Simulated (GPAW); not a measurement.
# Ge (Fd-3m) in GPAW: settings compared

One crystal, Ge, is run at these levels: LDA, BP86; tasks: band structure, equation of state.

Program: GPAW 26.7.0. These are calculated values, not measurements. Logs are shortened: lines on timing, memory, paths and dates and some standing lists are left out, and cuts for length are marked. The log counts tension as positive stress, the text compression.

**What was measured.**

From “Temperature-dependent photoluminescence in Ge: experiment and theory”, 2020, arxiv:2003.00143, for a bulk crystal of Ge at 0 K: band gap 0.744 eV (indirect).

The runs below are set against these values where they give the same quantity.

## 1. The structure

Symmetry: Fd-3m, No. 227, cubic system. The conventional cell has a = 5.658 Å, b = 5.658 Å, c = 5.658 Å, α = 90.00°, β = 90.00°, γ = 90.00°. Around Ge (site symmetry -43m) lie 4 Ge at 2.45 Å.

## 2. Band structure, LDA, spin-orbit coupling, no magnetisation

run.py reads:

```python
import numpy as np
from ase.dft.bandgap import bandgap
from ase.io import read, write
from ase.units import GPa
from gpaw import GPAW, PW
from gpaw.spinorbit import soc_eigenstates

atoms = read('Ge.cif')

calc = GPAW(mode=PW(600),
            xc='LDA',
            kpts={'size': (8, 8, 8), 'gamma': True},
            occupations={'name': 'fermi-dirac', 'width': 0.05},
            nbands=11,
            convergence={'density': 1e-05, 'energy': 1e-05},
            maxiter=150,
            txt='gpaw.txt')
atoms.calc = calc
energy = atoms.get_potential_energy()
forces = atoms.get_forces()
stress = atoms.get_stress()
calc.write('gs.gpw')
write('result.traj', atoms)
print(f'Energy: {energy:.6f} eV')
print('Forces (eV/A):')
print(forces.round(4))
print('Stress (GPa):', (stress / GPa).round(3))
print('Fermi level:', round(calc.get_fermi_level(), 4), 'eV')
print(f'Gap: {bandgap(calc)[0]:.4f} eV, direct: {bandgap(calc, direct=True)[0]:.4f} eV')

path = atoms.cell.bandpath('GXWKGLUWLK,UX', npoints=100, eps=1e-4)
bs_calc = calc.fixed_density(kpts=path, symmetry='off', nbands=21,
                             convergence={'bands': 'CBM+6.0', 'eigenstates': 1e-6}, txt='bands.txt')
bs = bs_calc.band_structure()
bs.write('bs.json')
print(f'Gap on the path: {bandgap(bs_calc)[0]:.4f} eV')

soc = soc_eigenstates(bs_calc, theta=0, phi=0)
np.savetxt('soc_bands.dat', soc.eigenvalues(), fmt='%.4f')
mesh = soc_eigenstates('gs.gpw', theta=0, phi=0)
np.savetxt('soc_mesh.dat', mesh.eigenvalues(), fmt='%.4f')
print('Fermi level with spin-orbit coupling:', round(mesh.fermi_level, 4), 'eV')
```

Ge.cif reads:

```cif
data_Ge
_cell_length_a 4.00068289
_cell_length_b 4.00068289
_cell_length_c 4.00068289
_cell_angle_alpha 60.00000000
_cell_angle_beta 60.00000000
_cell_angle_gamma 60.00000000
_space_group_name_H-M_alt 'P1'
_space_group_name_Hall 'P 1'
_space_group_IT_number 1
loop_
_space_group_symop_operation_xyz
'x,y,z'
loop_
_atom_site_label
_atom_site_type_symbol
_atom_site_symmetry_multiplicity
_atom_site_Wyckoff_symbol
_atom_site_fract_x
_atom_site_fract_y
_atom_site_fract_z
_atom_site_occupancy
Ge1 Ge 1 a 0.7500000000 0.7500000000 0.7500000000 1
Ge2 Ge 1 a 0.5000000000 0.5000000000 0.5000000000 1
```

Potentials or basis: the program's PAW data sets (release 1.2.1) made for this functional, pw.

Run with:

```console
$ OMP_NUM_THREADS=1 python run.py
```

gpaw.txt:

```text
__  _  _
 | _ |_)|_||  |
 |__||  | ||/\| - 26.7.0

Input parameters:
  mode=PW(ecut=600.0),
  convergence={'density': 1e-05, 'energy': 1e-05},
  kpts=MonkhorstPack(size=(8, 8, 8), gamma=True),
  maxiter=150,
  nbands=11,
  occupations=Occupations(name='fermi-dirac', width=0.05),
  xc=XC(name='LDA')

Diagonalizing LCAO Hamiltonian
Converting LCAO to pw mode

             Ge
       Ge

Atoms  # Å, Bohr magnetons
|   | symbol |        x |        y |        z |    initial magnetic moments |
|---|--------|----------|----------|----------|-----------------------------|
| 0 |     Ge | 6.001024 | 3.464693 | 2.449908 | ( 0.0000,  0.0000,  0.0000) |
| 1 |     Ge | 4.000683 | 2.309795 | 1.633272 | ( 0.0000,  0.0000,  0.0000) |

Unit cell  # Å
| periodic |        x |        y |        z |  lengths |    angles |
|----------|----------|----------|----------|----------|-----------|
|      yes | 4.000683 | 0.000000 | 0.000000 | 4.000683 | 60.000000 |
|      yes | 2.000341 | 3.464693 | 0.000000 | 4.000683 | 60.000000 |
|      yes | 2.000341 | 1.154898 | 3.266544 | 4.000683 | 60.000000 |

Number of symmetries: 24
Symmetry operations  # r_c * U_cc + t_c -> r_c
|    | kind |            matrix            |
|----|------|------------------------------|
|  0 |  E   |  1, 0, 0,  0, 1, 0,  0, 0, 1 |
|  1 |  σ   |  1, 0, 0,  0, 0, 1,  0, 1, 0 |
|  2 |  σ   |  1, 0,-1,  0, 1,-1,  0, 0,-1 |
|  3 |  C3  |  1, 0,-1,  0, 0,-1,  0, 1,-1 |
|  4 |  C3  |  1,-1, 0,  0,-1, 1,  0,-1, 0 |
|  5 |  σ   |  1,-1, 0,  0,-1, 0,  0,-1, 1 |
|  6 |  σ   |  0, 1, 0,  1, 0, 0,  0, 0, 1 |
|  7 |  C3  |  0, 1, 0,  0, 0, 1,  1, 0, 0 |
|  8 |  C2  |  0, 1,-1,  1, 0,-1,  0, 0,-1 |
|  9 |  S4  |  0, 1,-1,  0, 0,-1,  1, 0,-1 |
| 10 |  C3  |  0, 0, 1,  1, 0, 0,  0, 1, 0 |
| 11 |  σ   |  0, 0, 1,  0, 1, 0,  1, 0, 0 |
| 12 |  S4  |  0, 0,-1,  1, 0,-1,  0, 1,-1 |
| 13 |  C3  |  0, 0,-1,  0, 1,-1,  1, 0,-1 |
| 14 |  S4  |  0,-1, 1,  1,-1, 0,  0,-1, 0 |
| 15 |  C2  |  0,-1, 1,  0,-1, 0,  1,-1, 0 |
| 16 |  C3  |  0,-1, 0,  1,-1, 0,  0,-1, 1 |
| 17 |  S4  |  0,-1, 0,  0,-1, 1,  1,-1, 0 |
| 18 |  S4  | -1, 1, 0, -1, 0, 1, -1, 0, 0 |
| 19 |  C3  | -1, 1, 0, -1, 0, 0, -1, 0, 1 |
| 20 |  C3  | -1, 0, 1, -1, 1, 0, -1, 0, 0 |
| 21 |  S4  | -1, 0, 1, -1, 0, 0, -1, 1, 0 |
| 22 |  σ   | -1, 0, 0, -1, 1, 0, -1, 0, 1 |
| 23 |  C2  | -1, 0, 0, -1, 0, 1, -1, 1, 0 |

BZ-sampling:
  Number of BZ points: 512
  Number of IBZ points: 29

  Monkhorst-Pack size: [8, 8, 8]
  Monkhorst-Pack shift: [0.0625, 0.0625, 0.0625]

K-points  # in reciprocal-cell coordinates
|     |                                coordinates |     weight |
|-----|--------------------------------------------|------------|
|   0 | (  0.00000000,   0.00000000,   0.00000000) | 0.00195312 |
|   1 | (  0.12500000,   0.12500000,   0.00000000) | 0.01171875 |
|   2 | (  0.12500000,   0.12500000,   0.12500000) | 0.01562500 |
|   3 | (  0.25000000,   0.12500000,   0.12500000) | 0.02343750 |
|   4 | (  0.25000000,   0.25000000,   0.00000000) | 0.01171875 |
|   5 | (  0.25000000,   0.25000000,   0.12500000) | 0.04687500 |
|   6 | (  0.25000000,   0.25000000,   0.25000000) | 0.01562500 |
|   7 | (  0.37500000,   0.25000000,  -0.37500000) | 0.04687500 |
|   8 | (  0.37500000,   0.25000000,   0.12500000) | 0.04687500 |
|   9 | (  0.37500000,   0.25000000,   0.25000000) | 0.04687500 |
| ... |                                            |            |
|  28 | (  0.50000000,   0.50000000,   0.50000000) | 0.00781250 |

Plane wave coefficients: 1540
Cutoff: 600.0 eV

Spin-components: 1 (collinear spins)
Bands:           11
Projectors:      10
Spin-degeneracy: 2
Datatype:        complex128

Parallelization:
  kpt:    1
  domain: 1
  band:   1

Density:
  Valence electrons: 8.0
  Components: 1
  Grid points: [24 24 24]
  Charge: 0.0  # |e|

Potential:
  Grid points: [24 24 24]

species:
  Ge:
    name:    Germanium
    Z:       32.0
    valence: 4
    core:    28
    charge:  0.0  # [|e|]
    compensation charges:
      type: gauss
      rc: 0.32  # [Å]
      lmax: 2
    cutoffs:
      filter: 1.77  # [Å]
      core: 3.42  # [Å]
    projectors
    | kind |    occ | energy [eV] | rcut [Å] |
    |------|--------|-------------|----------|
    |   4s |  2.000 |     -11.940 |    1.005 |
    |   4p |  2.000 |      -4.047 |    1.005 |
    |    s |        |      15.272 |    1.005 |
    |    p |        |      23.164 |    1.005 |
    |    d |        |       0.000 |    1.005 |

    Using partial waves for Ge as LCAO basis

Reference energy: -114035.635429  # eV

eigensolver:
  PPCG
  Converge bands: occupied
  niter=2

density mixing:
  MSR1-Mixer
  Pratt-step length: 0.05
  Maximum mixing coefficient: 0.75
  Old densities: 10
  SVD Regularization: 0.005
  Good broyden scale: 1.0
  Trust region scale: 1.0
  Backstep threshold: 4.0
  History deletion threshold: 6.0
  Fourier metric: weight=20.0, sigma=0.015

occupation numbers:
  Fermi-Dirac:
    width: 0.0500  # eV

poisson solver:
  ecut: 4800.0  # eV

xc functional:
  name: None

convergence criteria:
- Maximum integral of absolute [dens]ity change: 1e-05 electrons / valence electron
- Maximum [total energy] change in last 3 cyles: 1e-05 eV / valence electron
- Maximum integral of absolute [eigenst]ate change: 4e-08 eV^2 / valence electron
maximum number of iterations: 150

SCF iterations
|iter     | |      energy | eigst |  dens |
|---------|-|-------------|-------|-------|
|iter:   1| |  -10.482442 | -0.44 |       |
|iter:   2| |  -10.471579 | -2.71 | -0.91 |
|iter:   3| |  -10.381598 | -2.56 | -0.93 |
|iter:   4| |  -10.378350 | -3.57 | -1.57 |
|iter:   5| |  -10.378308 | -5.19 | -2.48 |
|iter:   6| |  -10.378309c| -6.53 | -3.32 |
|iter:   7| |  -10.378309c| -7.83c| -3.77 |
|iter:   8| |  -10.378309c| -8.43c| -5.00c|

Converged in 8 steps
Energy contributions relative to reference atoms: (reference = -114035.635429)

Energy contributions:
  Kinetic:          26.057352
  Coulomb:         -23.482234
  Zero:              0.003112
  External:          0.000000
  Xc:              -12.956047
  Entropy:          -0.000986
  Spinorbit:         0.000000
  ----------------------------
  Free energy:     -10.378802
  Extrapolated:    -10.378309

dipole moment: (5.193296, 2.998351, 2.120154)  # |e|*Ang

Fermi level: 5.658
Eigenvalues  # (at kpt = [0.000, 0.000, 0.000])
| band index |      eig [eV] | occ [0-2] |
|------------|---------------|-----------|
|          0 |        -7.133 |     2.000 |
|          1 |         5.542 |     1.821 |
|          2 |         5.670 |     0.881 |
|          3 |         5.670 |     0.881 |
|          4 |         5.670 |     0.881 |
|          5 |         8.209 |     0.000 |
|          6 |         8.209 |     0.000 |
|          7 |         8.209 |     0.000 |
|          8 |        11.895 |     0.000 |
|          9 |        15.141 |     0.000 |
|         10 |        15.147 |     0.000 |

No gap
No difference between direct/indirect transitions

Forces  # eV/Ang
|        x |       y |        z |
|----------|---------|----------|
|  0.00000 | 0.00000 | -0.00000 |  # Ge   0
| -0.00000 | 0.00000 | -0.00000 |  # Ge   1

Stress tensor  # eV/Ang^3
|         x |         y |         z |
|-----------|-----------|-----------|
|  0.006053 | -0.000000 | -0.000000 |
|  0.000000 |  0.006053 | -0.000000 |
| -0.000000 |  0.000000 |  0.006053 |

# Writing to gs.gpw (mode='')
```

Wall time 35 s (1 thread of AMD EPYC 7R43 (Zen 3), shared host); peak memory 0.26 GiB.

What came out:

```yaml
Free_energy: -10.3788 eV
Pressure: -1.0 GPa
Band_gap_along_the_path: none (metal or under the smearing width)
```

Levels at the corners of the path, in eV from the Fermi level:
| point | band 5 | band 6 | band 7 | band 8 | band 9 | band 10 | band 11 | band 12 |
| --- | --- | --- | --- | --- | --- | --- | --- | --- |
| Γ | -0.13 | -0.13 | 0.11 | 0.11 | 0.11 | 0.11 | 2.38 | 2.38 |
| X | -3.07 | -3.07 | -3.07 | -3.07 | 0.66 | 0.66 | 0.66 | 0.66 |
| W | -3.96 | -3.96 | -3.88 | -3.88 | 4.19 | 4.19 | 4.34 | 4.34 |
| K | -4.36 | -4.36 | -2.63 | -2.63 | 1.07 | 1.07 | 4.03 | 4.03 |
| Γ | -0.13 | -0.13 | 0.11 | 0.11 | 0.11 | 0.11 | 2.38 | 2.38 |
| L | -1.50 | -1.50 | -1.30 | -1.30 | 0.07 | 0.07 | 3.67 | 3.67 |
| U | -4.36 | -4.36 | -2.63 | -2.63 | 1.07 | 1.07 | 4.03 | 4.03 |
| W | -3.96 | -3.96 | -3.88 | -3.88 | 4.19 | 4.19 | 4.34 | 4.34 |
| L | -1.50 | -1.50 | -1.30 | -1.30 | 0.07 | 0.07 | 3.67 | 3.67 |
| K | -4.36 | -4.36 | -2.63 | -2.63 | 1.07 | 1.07 | 4.03 | 4.03 |
| U | -4.36 | -4.36 | -2.63 | -2.63 | 1.07 | 1.07 | 4.03 | 4.03 |
| X | -3.07 | -3.07 | -3.07 | -3.07 | 0.66 | 0.66 | 0.66 | 0.66 |

Caveat: spin-orbit coupling was added after a scalar SCF, so levels and gaps hold it while energy, forces, pressure and moments don't; this program's spin-orbit splittings come out too wide for heavy elements; this crystal is a semiconductor, whose small gap the functional closes, so the metal is an error of the method.

## 3. Equation of state, BP86

run.py reads:

```python
from ase.eos import EquationOfState
from ase.io import Trajectory, read
from ase.units import GPa
from gpaw import GPAW, PW, setup_paths

setup_paths.insert(0, '.')

atoms = read('Ge.xyz')

traj = Trajectory('eos.traj', 'w')
volumes, energies = [], []
for x in [0.94, 0.96, 0.98, 1.0, 1.02, 1.04, 1.06]:
    a = atoms.copy()
    a.set_cell(atoms.cell * x**(1 / 3), scale_atoms=True)
    calc = GPAW(mode=PW(600),
                xc='GGA_X_B88+GGA_C_P86',
                kpts={'size': (8, 8, 8), 'gamma': True},
                occupations={'name': 'fermi-dirac', 'width': 0.05},
                nbands=11,
                convergence={'density': 1e-05, 'energy': 1e-05},
                maxiter=150,
                txt=f'eos-{x:.2f}.txt')
    a.calc = calc
    energies.append(a.get_potential_energy(force_consistent=True))
    volumes.append(a.get_volume())
    p = -a.get_stress()[:3].mean() / GPa
    calc.write(f'eos-{x:.2f}.gpw')
    traj.write(a)
    print(f'{x:.2f} {volumes[-1]:10.4f} A^3 {energies[-1]:14.6f} eV {p:9.3f} GPa', flush=True)

v0, e0, B = EquationOfState(volumes, energies, eos='birchmurnaghan').fit()
print(f'V0 = {v0:.4f} A^3, E0 = {e0:.6f} eV, B0 = {B / GPa:.2f} GPa')
```

Ge.xyz reads:

```xyz
2
Lattice="0.0000000000 2.8289100000 2.8289100000 2.8289100000 0.0000000000 2.8289100000 2.8289100000 2.8289100000 0.0000000000" Properties=species:S:1:pos:R:3 pbc="T T T"
Ge     4.2433650000      4.2433650000      4.2433650000
Ge     2.8289100000      2.8289100000      2.8289100000
```

Potentials or basis: PAW data sets generated in the run's folder for this functional, pw.

Run with:

```console
$ gpaw-setup -f GGA_X_B88+GGA_C_P86 Ge
$ OMP_NUM_THREADS=1 python run.py
```

Run time: 75 s. Hardware: 1 thread of AMD EPYC 7R43 (Zen 3), shared host; peak memory 0.22 GiB.

It converged, with:

```yaml
Equilibrium_volume: "24.15 Å³/atom (rough: see the caveat)"
Bulk_modulus: 58 GPa (rough)
```

Energy against volume, from the lowest point:
```
volume (Å³/atom)  energy (meV/atom)
          21.281              77.63
          21.733              52.76
          22.186              33.44
          22.639              18.97
          23.092               8.82
          23.545               2.62
          23.997               0.00
```

Caveat: the minimum lies near or beyond the end of the volumes run.

## 4. Against experiment

Step 2. Measured gap of Ge: 0.744 eV (indirect; 0 K; “Temperature-dependent photoluminescence in Ge: experiment and theory”, 2020, arxiv:2003.00143). This calculation gives 0.00 eV (-0.74 eV). 3 values of this kind are on record (0.666 to 0.807 eV); this one was drawn at random among those near their median. The value is that of LDA, without temperature or zero-point motion. Semilocal functionals fall short of measured gaps as a rule.
